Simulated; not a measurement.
Input file:

```yaml
crystal:
  lattice:
    - [1.8810695235, 1.0860359957, 3.0962959998]
    - [-1.8810695235, 1.0860359957, 3.0962959998]
    - [0.0, -2.1720719915, 3.0962959997]
  atoms:
    - { symbol: P, position: [0.7875548316, 0.7875548316, 0.7875548316] }
    - { symbol: As, position: [0.2124451684, 0.2124451684, 0.2124451684] }
basis:
  ecutwfc: 420
kpoints:
  mp_grid: { grid: [15, 15, 15] }
hamiltonian:
  xc: pbe
scf:
  occupations: { method: gaussian, width: 0.1 }
output:
  forces: true
  stress: true
  eigenvalues: true
```

It can be run as
```bash
dft run input.yaml --threads 1 --pin off --backend cpu --events-out ev --progress --plain --runs-dir out  # memory cap (--max-ram) not shown
```

The calculation used an electronic-structure code, DFT PBE, scalar-relativistic, plane waves, PAW.

Abridged output (iterations and final results):

```
SCF iter   1: F=—  HF=-5611.240702 eV  |F-HF|=—  |Δ(HF+E_count)|=         —  Δρ=2.58e-3  dr2=2.57e-3  ethr=1.77e-3  ⟨swp⟩=5.8  Hψ=29213  notcnv=0
SCF iter   2: F=—  HF=-5611.239559 eV  |F-HF|=—  |Δ(HF+E_count)|=   1.14e-3  Δρ=1.48e-3  dr2=8.35e-4  ethr=1.29e-5  ⟨swp⟩=3.2  Hψ=10830  notcnv=0
SCF iter   3: F=—  HF=-5611.239524 eV  |F-HF|=—  |Δ(HF+E_count)|=   3.47e-5  Δρ=3.88e-4  dr2=7.23e-5  ethr=4.18e-6  ⟨swp⟩=2.0  Hψ=8333  notcnv=0
SCF iter   4: F=—  HF=-5611.239468 eV  |F-HF|=—  |Δ(HF+E_count)|=   5.59e-5  Δρ=1.92e-4  dr2=1.59e-5  ethr=3.61e-7  ⟨swp⟩=2.0  Hψ=8321  notcnv=0
SCF iter   5: F=—  HF=-5611.239469 eV  |F-HF|=—  |Δ(HF+E_count)|=   3.23e-7  Δρ=7.63e-5  dr2=2.12e-6  ethr=7.95e-8  ⟨swp⟩=2.2  Hψ=8271  notcnv=0
SCF iter   6: F=—  HF=-5611.239470 eV  |F-HF|=—  |Δ(HF+E_count)|=   1.10e-6  Δρ=2.03e-5  dr2=1.44e-7  ethr=1.06e-8  ⟨swp⟩=2.5  Hψ=6264  notcnv=0
SCF iter   7: F=-5611.239470 eV  HF=-5611.239470 eV  |F-HF|=1.04e-9  |Δ(HF+E_count)|=   4.49e-8  Δρ=5.14e-6  dr2=1.29e-8  ethr=5.00e-10  ⟨swp⟩=5.9  Hψ=22368  notcnv=0
SCF 1 converged in 7 iterations: F = -5611.239470 eV  dr2 = 1.29e-8
SCF converged after 7 iterations
Free energy (F): -5611.239470 eV
Harris-Foulkes:  -5611.239470 eV  (|F-HF|=1.04e-9)
Internal energy: -5611.238085 eV  (E = F + TS)
E sigma→0 (E₀):  -5611.238777 eV
Entropy (-TS):   -0.001385 eV (-0.693 meV/atom)
Fermi energy:    10.148517 eV
--- Per-component energies (eV) ---
  E_band       = -227.261739
  E_kinetic    = 173.727640
  E_local      = -1873.471698  (includes V_loc(G=0)·N_el)
  E_nonlocal   = -636.213705
  E_hartree    = 1012.085698
  E_xc         = -141.081494
  E_vxc        = -140.513483  (∫ρ·V_xc dr)
  E_paw        = -2404.209594  (= ΣΔE_a)
  E_vpaw       = 225.038856  (= ΣTr[D̂ρ^β])
  E_aug_tail   = 0.000011  (compensation charges beyond the density's cutoff)
  E_ewald      = -1742.074942
  E_smearing   = -0.001385  (= −TS)
--- Forces (eV/Å), atoms counted from 1 ---
  atom   1  P      0.00000000     0.00000000    -2.30809398
  atom   2  As     0.00000000     0.00000000     2.30807803
--- Stress (GPa, compression-positive) ---
        6.941342       0.000000       0.000000
        0.000000       6.941342       0.000000
        0.000000       0.000000       9.171953
  P = ⅓ Tr σ = 7.6849 GPa (76.849 kbar)
--- Band table (eV; the first three rows and the last of 344) ---
  k-point 0: bands = ["-26.2604", "-26.2604", "-26.2031", "-26.2031", "-26.1866", "-5.4486", "6.0436", "6.9274", "6.9274", "9.4413", "10.7628", "12.6408", "12.6408", "16.9027"]
  k-point 1: bands = ["-26.2604", "-26.2603", "-26.2031", "-26.2031", "-26.1865", "-5.3877", "5.3201", "6.8813", "7.4349", "9.4024", "10.8980", "12.6524", "12.7265", "16.4888"]
  k-point 2: bands = ["-26.2605", "-26.2599", "-26.2032", "-26.2030", "-26.1862", "-5.2057", "4.1914", "6.7588", "7.9137", "9.3504", "11.1745", "12.7514", "12.9190", "15.7732"]
  k-point 343: bands = ["-26.2609", "-26.2607", "-26.2012", "-26.2012", "-26.1860", "-3.8585", "1.4131", "6.1157", "6.7509", "8.7650", "10.3216", "10.6774", "12.8635", "18.3613"]
```

Self-consistency was reached.

Cost: the PBE single point behind this (2 atoms in its input) took 20 s of wall time on one thread (processor not recorded). The program was a development build.
